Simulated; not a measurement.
## An elastic constant from a strain scan in TiO$_{2}$

Method: DFT PBE+U, scalar-relativistic, plane waves, PAW. Settings: plane waves to 420 eV, k-mesh 8×8×8 (Γ-centred), Gaussian smearing 0.05 eV. U_eff on d shells: Ti 4 eV. No spin polarisation. Energies are free energies at this smearing, counted from the undisturbed cell; pressure is positive in compression.

The starting cell (relaxed at this level):

```yaml
crystal:
  lattice:
    - [-1.90894, 1.90894, 4.88836]
    - [1.90894, -1.90894, 4.88836]
    - [1.90894, 1.90894, -4.88836]
  atoms:
    - { symbol: Ti, position: [0.00000, 0.00000, 0.00000] }
    - { symbol: Ti, position: [0.75000, 0.25000, 0.50000] }
    - { symbol: O, position: [0.20528, 0.20528, 0.00000] }
    - { symbol: O, position: [0.95528, 0.45528, 0.50000] }
    - { symbol: O, position: [0.54472, 0.04472, 0.50000] }
    - { symbol: O, position: [0.79472, 0.79472, 0.00000] }
```

The cell is strained by ε times the Voigt pattern (0, 0, 0, 1, 0, 0) (xx, yy, zz, yz, xz, xy; engineering shear) with fractional coordinates fixed. The cell holds 6 atoms in V0 = 71.25 Å³. The stress column is τ = (1/V0) dE/dε, got from the stress tensor σ (compression positive) at each point as −det(1 + εP) σ : P(1 + εP)⁻¹, with P the pattern as a tensor.

| ε | ΔE (meV/atom) | τ (GPa) |
| --- | --- | --- |
| -0.0175 | 1.095 | -1.673 |
| -0.0150 | 0.811 | -1.434 |
| -0.0125 | 0.567 | -1.195 |
| -0.0100 | 0.357 | -0.956 |
| -0.0075 | 0.200 | -0.717 |
| -0.0050 | 0.091 | -0.478 |
| -0.0025 | 0.031 | -0.239 |
| 0.0000 | 0.000 | 0.000 |
| 0.0025 | 0.031 | 0.239 |
| 0.0050 | 0.091 | 0.478 |
| 0.0075 | 0.200 | 0.717 |
| 0.0100 | 0.357 | 0.956 |
| 0.0125 | 0.567 | 1.195 |
| 0.0150 | 0.811 | 1.434 |
| 0.0175 | 1.095 | 1.673 |
| 0.0200 | ? | ? |

Problem. Which combination of elastic constants does this scan measure, and how large is it?

Solution. For small ε, τ = τ0 + Kε with K = pᵀCp, which for this pattern is C44 in the Cartesian frame shown. The parabola through τ at ε = -0.0025, 0 and 0.0025 has slope K = 96 GPa at zero. The energies per cell, E = NΔE, of the wider pair ε = ±0.0175 give K = 2[E(ε₊)/ε₊ − E(ε₋)/ε₋]/[(ε₊ − ε₋)V0] = 96 GPa, in agreement. These are clamped-ion values.

Problem. Predict the withheld row at ε = 0.0200 from the harmonic law, and compare.

Solution. ΔE = V0(τ0 ε + Kε²/2)/N = 1.418 meV/atom and τ = 1.91 GPa. The calculation gives 1.431 meV/atom and 1.91 GPa, a miss of 0.9 % of the harmonic energy, so the harmonic law still holds here.

Forces appear on the atoms along this scan, and letting them relax would lower the energy and soften the response.

Cost: 7 of the runs behind this (PBE+U single point; inputs of 6 atoms) took 9.7 to 25 s of wall time each (median 25 s), on one thread of Arm Neoverse V2. Launch command: `dft run input.yaml --threads 1 --pin off --max-ram 2560MiB --backend cpu --events-out ev --progress --plain --runs-dir out`. The hosts were shared, so the times are rough. The program was a development build.
